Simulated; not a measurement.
Runs of the program on AsRu. It takes space group Pnma (No. 62, orthorhombic). The conventional cell has a = 5.732 Å, b = 3.343 Å, c = 6.369 Å, α = 90.00°, β = 90.00°, γ = 90.00°. Around Ru (site symmetry m) lie 6 As at 2.44 to 2.60 Å. As (site symmetry m) is surrounded by 6 Ru at 2.44 to 2.60 Å. The cell is a database's computed one.

| level | cutoff (eV) | gap on the mesh (eV) | pressure (GPa) | relaxed volume (Å³/atom) |
| --- | --- | --- | --- | --- |
| BLYP | 420 | none | 0.0 | 16.68 |
| r2SCAN | 500 | none | 0.0 | 15.21 |
| PBE | 420 | none | 0.0 | (a) |
| RPBE | 420 | none | 0.0 | 15.73 |
| PBEsol | 420 | none | 0.0 | (b) |
| revPBE | 420 | none | 0.0 | 15.65 |
| LDA | 420 | none | 0.0 | 14.64 |

Alike in all rows: task relaxation of cell and atoms; potentials or basis built-in PAW; no spin polarisation; cell relaxed; k mesh 5 × 8 × 4; smearing fermi-dirac 0.05 eV.

Problem. Fill in the values left out.

Solution. (a) 15.47; (b) 14.89.

Caveats: the plane-wave basis is chosen anew once the cell has moved, so the energies of steps on either side of that aren't comparable; the PAW data sets come from PBE, with cores solved anew for the run's functional, which leaves a small shift of forces and pressure (some runs).

A k mesh can miss the band edges, and the runs leave out spin-orbit coupling on As, Ru.

A gap of «none» marks a metal or a gap under the smearing width.

Wall times with 8 atoms in the input: revPBE cell relaxation, 42 s; RPBE cell relaxation, 43 s; PBEsol cell relaxation, 43 s; PBE cell relaxation, 52 s; LDA cell relaxation, 53 s; BLYP cell relaxation, 88 s; r2SCAN cell relaxation, 92 s. They ran on 4 threads of Arm Neoverse V2. This isn't a like-for-like benchmark. The hosts were shared, so the times are rough. The program was a development build.
